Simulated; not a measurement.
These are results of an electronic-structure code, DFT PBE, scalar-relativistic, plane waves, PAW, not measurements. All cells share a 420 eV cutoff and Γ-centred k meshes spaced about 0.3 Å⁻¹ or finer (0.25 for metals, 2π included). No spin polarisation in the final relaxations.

These are static total energies at zero pressure. All come from trial cells, and lower structures may exist.

Question: Order these relaxed structures of ZrSi2 by energy, lowest first, with the energy over the lowest of them.
A.

```
CELL_PARAMETERS angstrom
-2.00525 3.03841 4.08404
2.00525 -3.03841 4.08404
2.00525 3.03841 -4.08404
ATOMIC_POSITIONS crystal
Zr 0.16603 0.41603 0.75000
Zr 0.83397 0.58397 0.25000
Si 0.41194 0.85575 0.55619
Si 0.58806 0.14425 0.44381
Si 0.20045 0.14425 0.05619
Si 0.79955 0.85575 0.94381
```

B.

```
CELL_PARAMETERS angstrom
1.84852 -7.39923 0.00000
1.84852 7.39923 0.00000
0.00000 0.00000 3.68552
ATOMIC_POSITIONS crystal
Zr 0.60535 0.39465 0.75000
Zr 0.39465 0.60535 0.25000
Si 0.94700 0.05300 0.75000
Si 0.05300 0.94700 0.25000
Si 0.24998 0.75002 0.75000
Si 0.75002 0.24998 0.25000
```

C.

```
CELL_PARAMETERS angstrom
-1.64345 1.64345 4.58673
1.64345 -1.64345 4.58673
1.64345 1.64345 -4.58673
ATOMIC_POSITIONS crystal
Zr 0.50000 0.50000 0.00000
Si 0.18986 0.18986 0.00000
Si 0.81014 0.81014 0.00000
```

Answer: B (0 meV/atom), A (196 meV/atom), C (272 meV/atom). Forms: B Cmcm; A Imma; C MoSi2 (C11b) type, I4/mmm. Counting Si atoms around Zr (those within 1.25 times the shortest such distance or 1.15 times the sum of covalent radii): B has Zr 10; A has Zr 10; C has Zr 10. B holds Si–Si chains (shortest 2.42 Å); A holds Si–Si chains (shortest 2.36 Å) (bonds between like non-metal atoms; other contacts aren't counted).

With atoms moved at random, Cmcm came back. Without a clear test, and held by symmetry: Imma and I4/mmm. The Cmcm cell has the structure into which a cell as deposited in COD relaxes. Some candidate types were left out of the draw beforehand, so a known form may be missing.

Timing: 8 of the runs behind this (PBE cell relaxation; inputs of 3 to 6 atoms) took 17 s to 1.7 min of wall time each (median 63 s), on one thread of Arm Neoverse V2. Launch command: `dft run input.yaml --threads 1 --pin off --max-ram 2560MiB --backend cpu --events-out ev --progress --plain --runs-dir out`. The hosts were shared, and the program was a development build.
